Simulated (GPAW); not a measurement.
Runs of GPAW 26.7.0 on MoSe4. The cell holds a slab with vacuum, 5 atoms: a = 3.320 Å, b = 3.320 Å, c = 46.875 Å, α = 90.00°, β = 90.00°, γ = 120.00°. 

```tsv
task	level	potentials or basis	cell	series job	gap on the mesh (eV)	largest force (eV/Å)	work function (eV)
single point	WC	PAW data sets generated in the run's folder for this functional, pw	the (0 0 1) slab of MoSe2, cut from the database cell, not relaxed	-	none	0.09	6.52
single point	RPBE	the program's PAW data sets (release 1.2.1) made for this functional, pw	the (0 0 1) slab of MoSe2, cut from the database cell, not relaxed	-	none	0.45	6.40
single point	r2SCAN	GPAW PAW data sets (gpaw-data 1.2.1), pw	the (0 0 1) slab of MoSe2, cut from the database cell, not relaxed	-	none	-	(b)
single point	revPBE	the program's PAW data sets (release 1.2.1) made for this functional, pw	the (0 0 1) slab of MoSe2, cut from the database cell, not relaxed	-	none	(a)	6.40
single point	LDA	the program's PAW data sets (release 1.2.1) made for this functional, pw	the (0 0 1) slab of MoSe2, cut from the database cell, not relaxed	-	none	0.44	6.68
single point	PBEsol	PAW data sets generated in the run's folder for this functional, pw	the (0 0 1) slab of MoSe2, cut from the database cell, not relaxed	-	none	0.15	6.52
single point	BEEF-vdW	GPAW PAW data sets (gpaw-data 1.2.1), pw	the (0 0 1) slab of MoSe2, cut from the database cell, not relaxed	-	none	0.48	6.69
single point	PBE	GPAW PAW data sets (gpaw-data 1.2.1), pw	the (0 0 1) slab of MoSe2, cut from the database cell, not relaxed	-	none	0.25	6.47
```

Alike in all rows: no spin polarisation; k mesh 9 × 9 × 1; cutoff (eV) 450; smearing fermi-dirac 0.05 eV.

Question: Fill in the values left out.

Answer: (a) 0.40; (b) 6.79.

Caveats: the PAW data sets were made with another functional, which shifts forces and pressure a little (some runs).

A k mesh can miss the band edges, and the runs leave out spin-orbit coupling on Mo, Se.

A gap of «none» marks a metal or a gap under the smearing width.

Time and hardware: 8 timed runs behind this (inputs of 5 atoms) took 2.2 to 9.3 min of wall time each (median 3.5 min), on one thread of Arm Neoverse V2. Of these: PBE single point, 2.2 min; LDA single point, 2.7 min; RPBE single point, 3.3 min; WC single point, 3.8 min; revPBE single point, 4.2 min; r2SCAN single point, 9.3 min. This isn't a like-for-like benchmark. The hosts were shared with other jobs, which can slow a run.
